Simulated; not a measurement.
# InP: the cost of one run

Program: an electronic-structure code. Level of theory: DFT r2SCAN, scalar-relativistic, plane waves, PAW. These are calculated values, not measurements.

The COD entry's cell or inner coordinates are ideal or old and differ from later refinements, so a difference from it is no clean test against experiment.

### Step 1. The structure to begin with

The structure is cubic, space group F-43m (No. 216). Conventional cell: a = 5.861 Å, b = 5.861 Å, c = 5.861 Å, α = 90.00°, β = 90.00°, γ = 90.00°. In (site symmetry -43m) has 4 P at 2.54 Å as nearest neighbours. P (site symmetry -43m) has 4 In at 2.54 Å as nearest neighbours.

As a file:

```xyz
2
Lattice="0.0000 2.9305 2.9305 2.9305 0.0000 2.9305 2.9305 2.9305 0.0000" Properties=species:S:1:pos:R:3 pbc="T T T"
In    0.0000    0.0000    0.0000
P     4.3957    4.3957    4.3957
```

The cell is taken as given, not relaxed at this level.

### Step 2. Zero of energy

The reference gives a free energy of -6371.7319 eV, pressure 1.68 GPa, largest force 0.000 eV/Å and gap on the mesh 1.16 eV. It was computed beforehand with the settings of the runs below.

### Step 3. Next: an energy map of one atom

Atom 2 (P) is moved by p along (1.000, 0.000, 0.000) and q along (0.000, 0.000, 1.000) (Å), all else fixed; its images in the other cells move with it. Points alike by symmetry are run once.

### Step 4. At p = -0.450, q = -0.450

Input file input.yaml:

```yaml
crystal:
  lattice:
    - [0.0, 2.9305, 2.9305]
    - [2.9305, 0.0, 2.9305]
    - [2.9305, 2.9305, 0.0]
  atoms:
    - { symbol: In, position: [0.0, 0.0, 0.0] }
    - { symbol: P, position: [0.75, 0.5964425866, 0.75] }
basis:
  ecutwfc: 500
kpoints:
  mp_grid: { grid: [8, 8, 8] }
hamiltonian:
  xc: r2scan
scf:
  occupations: { method: gaussian, width: 0.05 }
output:
  forces: true
  stress: true
  eigenvalues: true
```

On the command line:

```bash
> dft run input.yaml --threads 1 --pin off --max-ram 2560MiB --backend cpu --events-out ev --progress --plain --runs-dir out
```

Q: Estimate wall time and peak memory on 1 thread of Arm Neoverse V1, shared host.

About 28 s, with a peak of 0.57 GiB.
